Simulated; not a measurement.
The calculation used DFT PBE, scalar-relativistic, plane waves, PAW.

Structure of Mo$_{2}$N:

```
Mo N
1.0
    -2.12672    2.12672    4.01470
     2.12672   -2.12672    4.01470
     2.12672    2.12672   -4.01470
Mo N
4 2
Direct
  0.26068 0.26068 0.00000
  0.01068 0.51068 0.50000
  0.48932 0.98932 0.50000
  0.73932 0.73932 0.00000
  0.00000 0.00000 0.00000
  0.75000 0.25000 0.50000
```

Plane waves to 420 eV, a k mesh through Γ of 12×12×12 on the computed 6-atom cell and Gaussian smearing (0.10 eV); no spin polarisation.

Levels along Γ–X–P–N–Γ–M–S | S0–Γ | X–R | G–M, in eV from the Fermi level, sorted by energy at each point. Points in fractions of the primitive reciprocal vectors: Γ (0.000 0.000 0.000), X (0.000 0.000 0.500), P (0.250 0.250 0.250), N (0.000 0.500 0.000), M (0.500 0.500 -0.500), S (0.320 0.680 -0.320), S0 (-0.320 0.320 0.320), R (-0.140 0.140 0.500), G (0.500 0.500 -0.140).
```csv
point,"k (1/Å, with 2π)",band 31,band 32,band 33,band 34,band 35,band 36,band 37
Γ,0.000,-0.90,-0.90,-0.59,-0.59,-0.34,0.30,1.70
-,0.149,-1.25,-0.76,-0.75,-0.59,0.16,0.50,1.79
-,0.298,-1.65,-1.04,-0.54,-0.40,0.82,0.86,1.02
-,0.448,-1.66,-1.34,-0.35,0.14,0.25,1.12,1.19
-,0.597,-1.65,-1.30,-0.46,0.02,0.79,1.19,1.30
-,0.746,-1.67,-1.08,-0.87,0.55,0.91,1.37,1.38
-,0.895,-1.61,-1.57,-0.41,0.53,1.14,1.42,1.43
X,1.044,-1.66,-1.66,0.07,0.07,1.44,1.44,1.61
-,1.100,-1.62,-1.62,0.09,0.09,1.43,1.43,1.61
-,1.156,-1.53,-1.53,0.15,0.15,1.40,1.40,1.59
-,1.212,-1.43,-1.43,0.24,0.24,1.35,1.35,1.57
-,1.268,-1.34,-1.34,0.36,0.36,1.28,1.28,1.55
-,1.324,-1.29,-1.29,0.49,0.49,1.19,1.19,1.57
-,1.380,-1.28,-1.28,0.63,0.63,1.08,1.08,1.63
P,1.436,-1.29,-1.29,0.71,0.71,1.02,1.02,1.74
-,1.541,-1.33,-1.27,0.56,0.71,0.84,1.28,1.60
-,1.647,-1.41,-1.25,0.40,0.42,0.91,1.38,1.52
-,1.752,-1.64,-1.16,0.11,0.28,0.94,1.17,1.47
-,1.858,-1.84,-1.03,-0.15,0.15,0.93,0.97,1.29
-,1.963,-1.91,-0.82,-0.37,0.03,0.68,1.02,1.13
-,2.069,-1.87,-0.58,-0.53,-0.07,0.44,1.05,1.12
N,2.174,-1.82,-0.69,-0.34,-0.12,0.28,1.10,1.16
-,2.294,-1.83,-0.63,-0.37,-0.10,0.35,1.00,1.14
-,2.413,-1.61,-0.55,-0.47,-0.09,0.50,0.65,1.18
-,2.533,-1.51,-0.62,-0.62,0.06,0.50,0.56,1.20
-,2.652,-1.62,-0.77,-0.70,0.15,0.28,0.82,1.10
-,2.771,-1.69,-0.88,-0.69,-0.05,0.10,0.75,1.40
-,2.891,-1.27,-0.93,-0.61,-0.39,-0.08,0.41,1.86
Γ,3.010,-0.90,-0.90,-0.59,-0.59,-0.34,0.30,1.70
-,3.122,-1.29,-1.29,-0.32,-0.19,-0.19,0.22,1.67
-,3.234,-1.61,-1.61,-0.27,0.05,0.27,0.27,1.59
-,3.346,-1.47,-1.47,-0.18,-0.01,0.60,0.60,1.46
-,3.457,-1.15,-1.15,-0.05,0.23,0.73,0.73,1.27
-,3.569,-0.77,-0.77,0.13,0.65,0.65,0.71,1.06
-,3.681,-0.36,-0.36,0.34,0.41,0.41,0.82,1.28
M,3.793,-0.02,-0.02,0.12,0.12,0.58,0.58,1.71
-,3.869,-0.05,-0.04,0.09,0.10,0.63,0.66,1.70
-,3.945,-0.13,-0.08,-0.01,0.04,0.76,0.84,1.67
-,4.021,-0.27,-0.16,-0.14,-0.06,0.94,1.06,1.61
-,4.096,-0.47,-0.37,-0.20,-0.17,1.12,1.29,1.55
-,4.172,-0.70,-0.62,-0.27,-0.24,1.26,1.47,1.50
-,4.248,-0.95,-0.91,-0.33,-0.25,1.24,1.26,1.45
S,4.324,-1.22,-1.20,-0.31,-0.18,0.88,1.16,1.21
S0,4.324,-1.22,-1.20,-0.31,-0.18,0.88,1.16,1.21
-,4.459,-1.60,-1.52,-0.03,0.10,0.24,0.80,0.95
-,4.594,-1.69,-1.21,-0.36,0.34,0.50,0.54,0.74
-,4.729,-1.52,-0.88,-0.54,0.06,0.54,0.58,1.03
-,4.865,-1.51,-1.14,-0.22,0.17,0.19,0.42,1.40
-,5.000,-1.62,-1.00,-0.42,-0.28,0.16,0.97,1.13
-,5.135,-1.26,-0.75,-0.69,-0.55,-0.03,0.52,1.84
Γ,5.270,-0.90,-0.90,-0.59,-0.59,-0.34,0.30,1.70
X,5.270,-1.66,-1.66,0.07,0.07,1.44,1.44,1.61
-,5.312,-1.65,-1.65,0.08,0.08,1.43,1.43,1.62
-,5.354,-1.64,-1.64,0.13,0.13,1.38,1.38,1.62
-,5.396,-1.64,-1.64,0.19,0.19,1.32,1.32,1.63
-,5.437,-1.64,-1.64,0.27,0.27,1.24,1.24,1.64
-,5.479,-1.65,-1.65,0.35,0.35,1.16,1.16,1.65
-,5.521,-1.67,-1.67,0.41,0.41,1.09,1.09,1.66
R,5.563,-1.71,-1.71,0.44,0.44,1.05,1.05,1.68
G,5.563,-1.71,-1.71,0.44,0.44,1.05,1.05,1.68
-,5.670,-1.86,-1.86,0.34,0.34,1.13,1.13,1.74
-,5.778,-1.61,-1.61,0.19,0.19,1.26,1.26,1.87
-,5.885,-1.14,-1.14,0.10,0.10,1.30,1.30,2.03
-,5.992,-0.68,-0.68,0.05,0.05,1.20,1.20,2.03
-,6.100,-0.30,-0.30,0.05,0.05,0.97,0.97,1.88
-,6.207,-0.08,-0.08,0.08,0.08,0.70,0.70,1.75
M,6.314,-0.02,-0.02,0.12,0.12,0.58,0.58,1.71
```

A run of the PBE single point behind this (6 atoms in its input) took 3.6 min of wall time on one thread of Arm Neoverse V1, with a peak memory of 1.1 GiB. Launch command: `dft run input.yaml --threads 1 --pin off --max-ram 2560MiB --backend cpu --events-out ev --progress --plain --runs-dir out`. The host was shared with other jobs. The program was a development build.
